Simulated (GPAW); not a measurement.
# As (Pm-3m) in GPAW: further runs

The runs below take As through relaxation of cell and atoms, with PBEsol.

All numbers are computed with GPAW 26.7.0; they aren't measurements. Logs are shortened: lines on timing, memory, paths and dates and some standing lists are left out, and cuts for length are marked. The log counts tension as positive stress, the text compression.

### Step 1. The crystal as given

The structure is cubic, space group Pm-3m (No. 221). The conventional cell has a = 2.704 Å, b = 2.704 Å, c = 2.704 Å, α = 90.00°, β = 90.00°, γ = 90.00°. As (site symmetry m-3m) is surrounded by 6 As at 2.70 Å.

This isn't the form of As at room conditions, which is rhombohedral.

### Step 2. Relaxation of cell and atoms, PBEsol

The input, run.py:

```python
from ase import Atoms
from ase.filters import FrechetCellFilter
from ase.io import write
from ase.optimize import BFGS
from gpaw import GPAW, PW, setup_paths

setup_paths.insert(0, '.')

atoms = Atoms(['As'],
              cell=[[2.7036817444, 0.0, 0.0],
                    [0.0, 2.7036817444, 0.0],
                    [0.0, 0.0, 2.7036817444]],
              scaled_positions=[[0.5, 0.5, 0.5]],
              pbc=True)

calc = GPAW(mode=PW(600),
            xc='PBEsol',
            kpts={'size': (10, 10, 10), 'gamma': True},
            occupations={'name': 'fermi-dirac', 'width': 0.05},
            nbands=9,
            convergence={'density': 1e-05, 'forces': 0.0001},
            maxiter=150,
            txt='gpaw.txt')
atoms.calc = calc
opt = BFGS(FrechetCellFilter(atoms), trajectory='relax.traj', logfile='-')
done = opt.run(fmax=0.02, steps=60)
calc.write('gs.gpw')
write('result.traj', atoms)
print('Converged:', done)
print('Cell:', atoms.cell.cellpar().round(4))
print('Volume:', round(atoms.get_volume(), 4))
print(atoms.get_scaled_positions().round(5))
```

Potentials or basis: PAW data sets generated in the run's folder for this functional, pw.

Command:

```sh
gpaw-setup -f PBEsol As
OMP_NUM_THREADS=1 python run.py
```

gpaw.txt:

```text
__  _  _
 | _ |_)|_||  |
 |__||  | ||/\| - 26.7.0

Input parameters:
  mode=PW(ecut=600.0),
  convergence={'density': 1e-05, 'forces': 0.0001},
  kpts=MonkhorstPack(size=(10, 10, 10), gamma=True),
  maxiter=150,
  nbands=9,
  occupations=Occupations(name='fermi-dirac', width=0.05),
  xc=XC(name='PBEsol')

Diagonalizing LCAO Hamiltonian
Converting LCAO to pw mode
   .------.
  /|      |
 * |      |
 | .-As---.
 |/      /
 *------*

Atoms  # Å, Bohr magnetons
|   | symbol |        x |        y |        z |    initial magnetic moments |
|---|--------|----------|----------|----------|-----------------------------|
| 0 |     As | 1.351841 | 1.351841 | 1.351841 | ( 0.0000,  0.0000,  0.0000) |

Unit cell  # Å
| periodic |        x |        y |        z |  lengths |    angles |
|----------|----------|----------|----------|----------|-----------|
|      yes | 2.703682 | 0.000000 | 0.000000 | 2.703682 | 90.000000 |
|      yes | 0.000000 | 2.703682 | 0.000000 | 2.703682 | 90.000000 |
|      yes | 0.000000 | 0.000000 | 2.703682 | 2.703682 | 90.000000 |

Number of symmetries: 48
Symmetry operations  # r_c * U_cc + t_c -> r_c
|    | kind |            matrix            |
|----|------|------------------------------|
|  0 |  E   |  1, 0, 0,  0, 1, 0,  0, 0, 1 |
|  1 |  σ   |  1, 0, 0,  0, 1, 0,  0, 0,-1 |
|  2 |  σ   |  1, 0, 0,  0, 0, 1,  0, 1, 0 |
|  3 |  C4  |  1, 0, 0,  0, 0, 1,  0,-1, 0 |
|  4 |  C4  |  1, 0, 0,  0, 0,-1,  0, 1, 0 |
|  5 |  σ   |  1, 0, 0,  0, 0,-1,  0,-1, 0 |
|  6 |  σ   |  1, 0, 0,  0,-1, 0,  0, 0, 1 |
|  7 |  C2  |  1, 0, 0,  0,-1, 0,  0, 0,-1 |
|  8 |  σ   |  0, 1, 0,  1, 0, 0,  0, 0, 1 |
|  9 |  C2  |  0, 1, 0,  1, 0, 0,  0, 0,-1 |
| 10 |  C3  |  0, 1, 0,  0, 0, 1,  1, 0, 0 |
| 11 |  S6  |  0, 1, 0,  0, 0, 1, -1, 0, 0 |
| 12 |  S6  |  0, 1, 0,  0, 0,-1,  1, 0, 0 |
| 13 |  C3  |  0, 1, 0,  0, 0,-1, -1, 0, 0 |
| 14 |  C4  |  0, 1, 0, -1, 0, 0,  0, 0, 1 |
| 15 |  S4  |  0, 1, 0, -1, 0, 0,  0, 0,-1 |
| 16 |  C3  |  0, 0, 1,  1, 0, 0,  0, 1, 0 |
| 17 |  S6  |  0, 0, 1,  1, 0, 0,  0,-1, 0 |
| 18 |  σ   |  0, 0, 1,  0, 1, 0,  1, 0, 0 |
| 19 |  C4  |  0, 0, 1,  0, 1, 0, -1, 0, 0 |
| 20 |  C2  |  0, 0, 1,  0,-1, 0,  1, 0, 0 |
| 21 |  S4  |  0, 0, 1,  0,-1, 0, -1, 0, 0 |
| 22 |  S6  |  0, 0, 1, -1, 0, 0,  0, 1, 0 |
| 23 |  C3  |  0, 0, 1, -1, 0, 0,  0,-1, 0 |
| 24 |  S6  |  0, 0,-1,  1, 0, 0,  0, 1, 0 |
| 25 |  C3  |  0, 0,-1,  1, 0, 0,  0,-1, 0 |
| 26 |  C4  |  0, 0,-1,  0, 1, 0,  1, 0, 0 |
| 27 |  σ   |  0, 0,-1,  0, 1, 0, -1, 0, 0 |
| 28 |  S4  |  0, 0,-1,  0,-1, 0,  1, 0, 0 |
| 29 |  C2  |  0, 0,-1,  0,-1, 0, -1, 0, 0 |
| 30 |  C3  |  0, 0,-1, -1, 0, 0,  0, 1, 0 |
| 31 |  S6  |  0, 0,-1, -1, 0, 0,  0,-1, 0 |
| 32 |  C4  |  0,-1, 0,  1, 0, 0,  0, 0, 1 |
| 33 |  S4  |  0,-1, 0,  1, 0, 0,  0, 0,-1 |
[... 151 lines left out ...]
dipole moment: (-0.000003, -0.000003, -0.000003)  # |e|*Ang

Fermi level: 7.429
Eigenvalues  # (at kpt = [0.000, 0.000, 0.000])
| band index |      eig [eV] | occ [0-2] |
|------------|---------------|-----------|
|          0 |        -7.502 |     2.000 |
|          1 |        11.647 |     0.000 |
|          2 |        11.647 |     0.000 |
|          3 |        11.647 |     0.000 |
|          4 |        16.069 |     0.000 |
|          5 |        16.069 |     0.000 |
|          6 |        17.896 |     0.000 |
|          7 |        33.061 |     0.000 |
|          8 |        34.551 |     0.000 |

No gap
No difference between direct/indirect transitions

Stress tensor  # eV/Ang^3
|         x |         y |        z |
|-----------|-----------|----------|
|  0.009242 | -0.000000 | 0.000000 |
| -0.000000 |  0.009242 | 0.000000 |
|  0.000000 |  0.000000 | 0.009242 |

Forces  # eV/Ang
|       x |       y |       z |
|---------|---------|---------|
| 0.00000 | 0.00000 | 0.00000 |  # As   0

Interpolating wave functions to new cell

       As

Atoms  # Å, Bohr magnetons
|   | symbol |        x |        y |        z |    initial magnetic moments |
|---|--------|----------|----------|----------|-----------------------------|
| 0 |     As | 1.348318 | 1.348318 | 1.348318 | ( 0.0000,  0.0000,  0.0000) |

Unit cell  # Å
| periodic |        x |        y |        z |  lengths |    angles |
|----------|----------|----------|----------|----------|-----------|
|      yes | 2.696636 | 0.000000 | 0.000000 | 2.696636 | 90.000000 |
|      yes | 0.000000 | 2.696636 | 0.000000 | 2.696636 | 90.000000 |
|      yes | 0.000000 | 0.000000 | 2.696636 | 2.696636 | 90.000000 |

Number of symmetries: 48
Symmetry operations  # r_c * U_cc + t_c -> r_c
|    | kind |            matrix            |
|----|------|------------------------------|
|  0 |  E   |  1, 0, 0,  0, 1, 0,  0, 0, 1 |
|  1 |  σ   |  1, 0, 0,  0, 1, 0,  0, 0,-1 |
|  2 |  σ   |  1, 0, 0,  0, 0, 1,  0, 1, 0 |
|  3 |  C4  |  1, 0, 0,  0, 0, 1,  0,-1, 0 |
|  4 |  C4  |  1, 0, 0,  0, 0,-1,  0, 1, 0 |
|  5 |  σ   |  1, 0, 0,  0, 0,-1,  0,-1, 0 |
|  6 |  σ   |  1, 0, 0,  0,-1, 0,  0, 0, 1 |
|  7 |  C2  |  1, 0, 0,  0,-1, 0,  0, 0,-1 |
|  8 |  σ   |  0, 1, 0,  1, 0, 0,  0, 0, 1 |
|  9 |  C2  |  0, 1, 0,  1, 0, 0,  0, 0,-1 |
| 10 |  C3  |  0, 1, 0,  0, 0, 1,  1, 0, 0 |
| 11 |  S6  |  0, 1, 0,  0, 0, 1, -1, 0, 0 |
| 12 |  S6  |  0, 1, 0,  0, 0,-1,  1, 0, 0 |
| 13 |  C3  |  0, 1, 0,  0, 0,-1, -1, 0, 0 |
| 14 |  C4  |  0, 1, 0, -1, 0, 0,  0, 0, 1 |
| 15 |  S4  |  0, 1, 0, -1, 0, 0,  0, 0,-1 |
| 16 |  C3  |  0, 0, 1,  1, 0, 0,  0, 1, 0 |
| 17 |  S6  |  0, 0, 1,  1, 0, 0,  0,-1, 0 |
| 18 |  σ   |  0, 0, 1,  0, 1, 0,  1, 0, 0 |
| 19 |  C4  |  0, 0, 1,  0, 1, 0, -1, 0, 0 |
| 20 |  C2  |  0, 0, 1,  0,-1, 0,  1, 0, 0 |
| 21 |  S4  |  0, 0, 1,  0,-1, 0, -1, 0, 0 |
| 22 |  S6  |  0, 0, 1, -1, 0, 0,  0, 1, 0 |
| 23 |  C3  |  0, 0, 1, -1, 0, 0,  0,-1, 0 |
| 24 |  S6  |  0, 0,-1,  1, 0, 0,  0, 1, 0 |
| 25 |  C3  |  0, 0,-1,  1, 0, 0,  0,-1, 0 |
| 26 |  C4  |  0, 0,-1,  0, 1, 0,  1, 0, 0 |
| 27 |  σ   |  0, 0,-1,  0, 1, 0, -1, 0, 0 |
| 28 |  S4  |  0, 0,-1,  0,-1, 0,  1, 0, 0 |
| 29 |  C2  |  0, 0,-1,  0,-1, 0, -1, 0, 0 |
| 30 |  C3  |  0, 0,-1, -1, 0, 0,  0, 1, 0 |
| 31 |  S6  |  0, 0,-1, -1, 0, 0,  0,-1, 0 |
| 32 |  C4  |  0,-1, 0,  1, 0, 0,  0, 0, 1 |
| 33 |  S4  |  0,-1, 0,  1, 0, 0,  0, 0,-1 |
[... 150 lines left out ...]
dipole moment: (-0.000003, -0.000003, -0.000003)  # |e|*Ang

Fermi level: 7.536
Eigenvalues  # (at kpt = [0.000, 0.000, 0.000])
| band index |      eig [eV] | occ [0-2] |
|------------|---------------|-----------|
|          0 |        -7.470 |     2.000 |
|          1 |        11.781 |     0.000 |
|          2 |        11.781 |     0.000 |
|          3 |        11.781 |     0.000 |
|          4 |        16.180 |     0.000 |
|          5 |        16.180 |     0.000 |
|          6 |        18.069 |     0.000 |
|          7 |        33.272 |     0.000 |
|          8 |        33.272 |     0.000 |

No gap
No difference between direct/indirect transitions

Stress tensor  # eV/Ang^3
|        x |        y |        z |
|----------|----------|----------|
| 0.005002 | 0.000000 | 0.000000 |
| 0.000000 | 0.005002 | 0.000000 |
| 0.000000 | 0.000000 | 0.005002 |

Forces  # eV/Ang
|       x |       y |       z |
|---------|---------|---------|
| 0.00000 | 0.00000 | 0.00000 |  # As   0

Interpolating wave functions to new cell

       As

Atoms  # Å, Bohr magnetons
|   | symbol |        x |        y |        z |    initial magnetic moments |
|---|--------|----------|----------|----------|-----------------------------|
| 0 |     As | 1.344243 | 1.344243 | 1.344243 | ( 0.0000,  0.0000,  0.0000) |

Unit cell  # Å
| periodic |        x |         y |        z |  lengths |    angles |
|----------|----------|-----------|----------|----------|-----------|
|      yes | 2.688486 | -0.000000 | 0.000000 | 2.688486 | 90.000000 |
|      yes | 0.000000 |  2.688486 | 0.000000 | 2.688486 | 90.000000 |
|      yes | 0.000000 | -0.000000 | 2.688486 | 2.688486 | 90.000000 |

Number of symmetries: 48
Symmetry operations  # r_c * U_cc + t_c -> r_c
|    | kind |            matrix            |
|----|------|------------------------------|
|  0 |  E   |  1, 0, 0,  0, 1, 0,  0, 0, 1 |
|  1 |  σ   |  1, 0, 0,  0, 1, 0,  0, 0,-1 |
|  2 |  σ   |  1, 0, 0,  0, 0, 1,  0, 1, 0 |
|  3 |  C4  |  1, 0, 0,  0, 0, 1,  0,-1, 0 |
|  4 |  C4  |  1, 0, 0,  0, 0,-1,  0, 1, 0 |
|  5 |  σ   |  1, 0, 0,  0, 0,-1,  0,-1, 0 |
|  6 |  σ   |  1, 0, 0,  0,-1, 0,  0, 0, 1 |
|  7 |  C2  |  1, 0, 0,  0,-1, 0,  0, 0,-1 |
|  8 |  σ   |  0, 1, 0,  1, 0, 0,  0, 0, 1 |
|  9 |  C2  |  0, 1, 0,  1, 0, 0,  0, 0,-1 |
| 10 |  C3  |  0, 1, 0,  0, 0, 1,  1, 0, 0 |
| 11 |  S6  |  0, 1, 0,  0, 0, 1, -1, 0, 0 |
| 12 |  S6  |  0, 1, 0,  0, 0,-1,  1, 0, 0 |
| 13 |  C3  |  0, 1, 0,  0, 0,-1, -1, 0, 0 |
| 14 |  C4  |  0, 1, 0, -1, 0, 0,  0, 0, 1 |
| 15 |  S4  |  0, 1, 0, -1, 0, 0,  0, 0,-1 |
| 16 |  C3  |  0, 0, 1,  1, 0, 0,  0, 1, 0 |
| 17 |  S6  |  0, 0, 1,  1, 0, 0,  0,-1, 0 |
| 18 |  σ   |  0, 0, 1,  0, 1, 0,  1, 0, 0 |
| 19 |  C4  |  0, 0, 1,  0, 1, 0, -1, 0, 0 |
| 20 |  C2  |  0, 0, 1,  0,-1, 0,  1, 0, 0 |
| 21 |  S4  |  0, 0, 1,  0,-1, 0, -1, 0, 0 |
| 22 |  S6  |  0, 0, 1, -1, 0, 0,  0, 1, 0 |
| 23 |  C3  |  0, 0, 1, -1, 0, 0,  0,-1, 0 |
| 24 |  S6  |  0, 0,-1,  1, 0, 0,  0, 1, 0 |
| 25 |  C3  |  0, 0,-1,  1, 0, 0,  0,-1, 0 |
| 26 |  C4  |  0, 0,-1,  0, 1, 0,  1, 0, 0 |
| 27 |  σ   |  0, 0,-1,  0, 1, 0, -1, 0, 0 |
| 28 |  S4  |  0, 0,-1,  0,-1, 0,  1, 0, 0 |
| 29 |  C2  |  0, 0,-1,  0,-1, 0, -1, 0, 0 |
| 30 |  C3  |  0, 0,-1, -1, 0, 0,  0, 1, 0 |
| 31 |  S6  |  0, 0,-1, -1, 0, 0,  0,-1, 0 |
| 32 |  C4  |  0,-1, 0,  1, 0, 0,  0, 0, 1 |
| 33 |  S4  |  0,-1, 0,  1, 0, 0,  0, 0,-1 |
[... 150 lines left out ...]
dipole moment: (-0.000003, -0.000003, -0.000003)  # |e|*Ang

Fermi level: 7.660
Eigenvalues  # (at kpt = [0.000, 0.000, 0.000])
| band index |      eig [eV] | occ [0-2] |
|------------|---------------|-----------|
|          0 |        -7.433 |     2.000 |
|          1 |        11.938 |     0.000 |
|          2 |        11.938 |     0.000 |
|          3 |        11.938 |     0.000 |
|          4 |        16.310 |     0.000 |
|          5 |        16.310 |     0.000 |
|          6 |        18.270 |     0.000 |
|          7 |        33.518 |     0.000 |
|          8 |        33.518 |     0.000 |

No gap
No difference between direct/indirect transitions

Stress tensor  # eV/Ang^3
|         x |         y |         z |
|-----------|-----------|-----------|
| -0.000099 |  0.000000 |  0.000000 |
|  0.000000 | -0.000099 |  0.000000 |
|  0.000000 |  0.000000 | -0.000099 |

Forces  # eV/Ang
|       x |        y |        z |
|---------|----------|----------|
| 0.00000 | -0.00000 | -0.00000 |  # As   0

# Writing to gs.gpw (mode='')
```

It took 16 s on 1 thread of Arm Neoverse V1, shared host; peak memory 0.14 GiB.

Results:

| Quantity | Value |
| --- | --- |
| Free energy | -5.0421 eV |
| Relaxed volume | 19.43 Å³/atom |
| Relaxed cell | a = 2.688 Å, b = 2.688 Å, c = 2.688 Å, α = 90.00°, β = 90.00°, γ = 90.00° |
| Space group after relaxing (to 0.05 Å) | Pm-3m (No. 221) |
| Energy gained by relaxing | 1.5 meV/atom |
| Ionic steps | 3 |
| Pressure after relaxing | 0.0 GPa |
| Band gap on the k mesh | none (metal or under the smearing width) |

Step by step:
| step | energy change (eV) | largest force (eV/Å) | pressure (GPa) | volume (Å³) |
| --- | --- | --- | --- | --- |
| 1 | 0.0000 | 0.0000 | -1.48 | 19.76 |
| 2 | -0.0011 | 0.0000 | -0.80 | 19.61 |
| 3 | -0.0015 | 0.0000 | 0.02 | 19.43 |

Final structure:
```
As
1.0
     2.68849    0.00000    0.00000
     0.00000    2.68849    0.00000
     0.00000    0.00000    2.68849
As
1
Cartesian
  1.3442 1.3442 1.3442
```

Levels at points of the mesh, in eV from the Fermi level:
| k point | band 1 | band 2 | band 3 | band 4 | band 5 |
| --- | --- | --- | --- | --- | --- |
| (0.00, 0.00, 0.00) | -15.09 | 4.28 | 4.28 | 4.28 | 8.65 |
| (0.50, 0.00, 0.00) | -11.87 | -7.05 | 6.63 | 6.63 | 11.47 |
| (0.50, 0.50, 0.00) | -8.49 | -4.30 | -4.30 | 2.39 | 8.85 |
| (0.50, 0.50, 0.50) | -4.75 | -1.79 | -1.79 | -1.79 | 5.94 |

Caveat: the real-space grid changes only in steps as the cell moves.

### Step 3. Relaxation of cell and atoms, PBEsol, target pressure 2 GPa, at which the enthalpy is minimised

Changes to run.py since step 2:

```diff
@@ -4,2 +4,3 @@
 from ase.optimize import BFGS
+from ase.units import GPa
 from gpaw import GPAW, PW, setup_paths
@@ -24,3 +25,3 @@
 atoms.calc = calc
-opt = BFGS(FrechetCellFilter(atoms), trajectory='relax.traj', logfile='-')
+opt = BFGS(FrechetCellFilter(atoms, scalar_pressure=2 * GPa), trajectory='relax.traj', logfile='-')
 done = opt.run(fmax=0.02, steps=60)
```

Potentials or basis: PAW data sets generated in the run's folder for this functional, pw.

Command:

```sh
gpaw-setup -f PBEsol As
OMP_NUM_THREADS=1 python run.py
```

gpaw.txt:

```text
__  _  _
 | _ |_)|_||  |
 |__||  | ||/\| - 26.7.0

Input parameters:
  mode=PW(ecut=600.0),
  convergence={'density': 1e-05, 'forces': 0.0001},
  kpts=MonkhorstPack(size=(10, 10, 10), gamma=True),
  maxiter=150,
  nbands=9,
  occupations=Occupations(name='fermi-dirac', width=0.05),
  xc=XC(name='PBEsol')

Diagonalizing LCAO Hamiltonian
Converting LCAO to pw mode
   .------.
  /|      |
 * |      |
 | .-As---.
 |/      /
 *------*

Atoms  # Å, Bohr magnetons
|   | symbol |        x |        y |        z |    initial magnetic moments |
|---|--------|----------|----------|----------|-----------------------------|
| 0 |     As | 1.351841 | 1.351841 | 1.351841 | ( 0.0000,  0.0000,  0.0000) |

Unit cell  # Å
| periodic |        x |        y |        z |  lengths |    angles |
|----------|----------|----------|----------|----------|-----------|
|      yes | 2.703682 | 0.000000 | 0.000000 | 2.703682 | 90.000000 |
|      yes | 0.000000 | 2.703682 | 0.000000 | 2.703682 | 90.000000 |
|      yes | 0.000000 | 0.000000 | 2.703682 | 2.703682 | 90.000000 |

Number of symmetries: 48
Symmetry operations  # r_c * U_cc + t_c -> r_c
|    | kind |            matrix            |
|----|------|------------------------------|
|  0 |  E   |  1, 0, 0,  0, 1, 0,  0, 0, 1 |
|  1 |  σ   |  1, 0, 0,  0, 1, 0,  0, 0,-1 |
|  2 |  σ   |  1, 0, 0,  0, 0, 1,  0, 1, 0 |
|  3 |  C4  |  1, 0, 0,  0, 0, 1,  0,-1, 0 |
[... 455 lines left out ...]
| 0 |     As | 1.334645 | 1.334645 | 1.334645 | ( 0.0000,  0.0000,  0.0000) |

Unit cell  # Å
| periodic |         x |         y |         z |  lengths |    angles |
|----------|-----------|-----------|-----------|----------|-----------|
|      yes |  2.669290 | -0.000000 | -0.000000 | 2.669290 | 90.000000 |
|      yes | -0.000000 |  2.669290 | -0.000000 | 2.669290 | 90.000000 |
|      yes |  0.000000 | -0.000000 |  2.669290 | 2.669290 | 90.000000 |

Number of symmetries: 48
Symmetry operations  # r_c * U_cc + t_c -> r_c
|    | kind |            matrix            |
|----|------|------------------------------|
|  0 |  E   |  1, 0, 0,  0, 1, 0,  0, 0, 1 |
|  1 |  σ   |  1, 0, 0,  0, 1, 0,  0, 0,-1 |
|  2 |  σ   |  1, 0, 0,  0, 0, 1,  0, 1, 0 |
|  3 |  C4  |  1, 0, 0,  0, 0, 1,  0,-1, 0 |
|  4 |  C4  |  1, 0, 0,  0, 0,-1,  0, 1, 0 |
|  5 |  σ   |  1, 0, 0,  0, 0,-1,  0,-1, 0 |
|  6 |  σ   |  1, 0, 0,  0,-1, 0,  0, 0, 1 |
|  7 |  C2  |  1, 0, 0,  0,-1, 0,  0, 0,-1 |
|  8 |  σ   |  0, 1, 0,  1, 0, 0,  0, 0, 1 |
[... 148 lines left out ...]
SCF iterations
|iter     | |      energy | eigst |  dens |force |
|---------|-|-------------|-------|-------|------|
|iter:   1| |   -5.043223 | -2.26 |       |      |
|iter:   2| |   -5.042643 | -5.15 | -1.82 |      |
|iter:   3| |   -5.038328 | -3.98 | -1.84 |      |
|iter:   4| |   -5.038086 | -4.99 | -2.56 |      |
|iter:   5| |   -5.038078c| -5.97 | -3.13 |      |
|iter:   6| |   -5.038078c| -7.68c| -4.31 |      |
|iter:   7| |   -5.038078c| -8.63c| -4.82 |      |
|iter:   8| |   -5.038078c|-10.16c| -6.10c|      |
|iter:   9| |   -5.038078c|-11.29c| -6.63c|-24.96c|

Converged in 9 steps
Energy contributions relative to reference atoms: (reference = -61459.443079)

Energy contributions:
  Kinetic:           9.214590
  Coulomb:          -8.423369
  Zero:             -0.012601
  External:          0.000000
  Xc:               -5.815388
  Entropy:          -0.002620
  Spinorbit:         0.000000
  ----------------------------
  Free energy:      -5.039388
  Extrapolated:     -5.038078
[... 17 lines left out ...]
No gap
No difference between direct/indirect transitions

Stress tensor  # eV/Ang^3
|         x |         y |         z |
|-----------|-----------|-----------|
| -0.013028 | -0.000000 |  0.000000 |
| -0.000000 | -0.013028 |  0.000000 |
|  0.000000 |  0.000000 | -0.013028 |

Forces  # eV/Ang
|        x |       y |       z |
|----------|---------|---------|
| -0.00000 | 0.00000 | 0.00000 |  # As   0

# Writing to gs.gpw (mode='')
```

Wall time 16 s (1 thread of Arm Neoverse V1, shared host); peak memory 0.14 GiB.

Results:

```
Free energy                                            : -5.0394 eV
Relaxed volume                                         : 19.02 Å³/atom
Relaxed cell                                           : a = 2.669 Å, b = 2.669 Å, c = 2.669 Å, α = 90.00°, β = 90.00°, γ = 90.00°
Space group after relaxing (to 0.05 Å)                 : Pm-3m (No. 221)
Energy change on relaxing (the enthalpy is what falls) : +1.2 meV/atom
Ionic steps                                            : 3
Pressure after relaxing                                : 2.1 GPa
Band gap on the k mesh                                 : none (metal or under the smearing width)
```

Step by step:
```tsv
step	energy change (eV)	largest force (eV/Å)	pressure (GPa)	volume (Å³)
1	0.0000	0.0000	-1.48	19.76
2	-0.0015	0.0000	0.15	19.40
3	0.0012	0.0000	2.09	19.02
```

Final structure:
```
As
1.0
     2.66929    0.00000    0.00000
     0.00000    2.66929    0.00000
     0.00000    0.00000    2.66929
As
1
Direct
  0.50000 0.50000 0.50000
```

Levels at points of the mesh, in eV from the Fermi level:
```tsv
k point	band 1	band 2	band 3	band 4	band 5
(0.00, 0.00, 0.00)	-15.30	4.36	4.36	4.36	8.66
(0.50, 0.00, 0.00)	-11.98	-7.24	6.79	6.79	11.54
(0.50, 0.50, 0.00)	-8.49	-4.42	-4.42	2.29	9.09
(0.50, 0.50, 0.50)	-4.60	-1.84	-1.84	-1.84	5.90
```

Caveat: the real-space grid changes only in steps as the cell moves.

(Part 1 of 2 ends here.)
